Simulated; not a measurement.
How much do the gradients of RuSe2 depend on the method?

Cell: a computed structure from the Materials Project (it need not be an observed phase).

Space group Pa-3 (No. 205); a = 5.9716 Å.

```
site  Wyckoff  site symmetry       x       y       z
  Ru       4a           .-3.  0.0000  0.5000  0.5000
  Se       8c            .3.  0.3806  0.1194  0.8806
```

One atom of each set is listed.

First run. All values are calculated (DFT, PBE, plane waves and PAW, scalar-relativistic, collinear spin, 420 eV cutoff, Γ-centred 5×5×5 k-points, Fermi–Dirac smearing 0.02 eV), not measured. Start moments as typed (μB): 2 on each Ru, none on the rest.

```json
{"site": "Ru", "V_zz (10²¹ V/m²)": "-5.76", "η": "0.00"}
{"site": "Se", "V_zz (10²¹ V/m²)": "26.2", "η": "0.00"}
```

Second run. The same atoms and settings, except that the functional is r2SCAN and the cutoff is 500 eV.

Problem. What does the second run give?

Solution. 

```csv
site,V_zz,η,change of V_zz
Ru,-5.64,0.00,+0.12
Se,29.2,0.00,+2.99
```

The largest change of V_zz is on Se, from 26.2 to 29.2. In per cent, |V_zz| changes by -2 on Ru, +11 on Se (all sites that start above 0.5).

Without spin–orbit coupling (the program notes it for Ru) the gradients can shift by some per cent, and by up to a factor of two, as the program warns. With these PAW files V_zz is typically within 2 to 3 % of all-electron values, but misses above 10 % occur on Ru. The start moments die out, and the run ends without spin.
For the first run: With a gap of 0.4 eV on this mesh, the gradients can still move by some per cent as the k-mesh gets denser.
For the second run: The program didn't check the stability of this electronic state in full, so a lower one may lie near.

Of two timed runs behind this (inputs of 12 atoms), the shorter took 62 s of wall time and the longer 2.9 min, on one thread of Arm Neoverse V1. Launch command: `dft run input.yaml --threads 1 --pin off --max-ram 3072MiB --backend cpu --events-out ev --progress --plain --runs-dir out`. The hosts were shared, and the program was a development build.
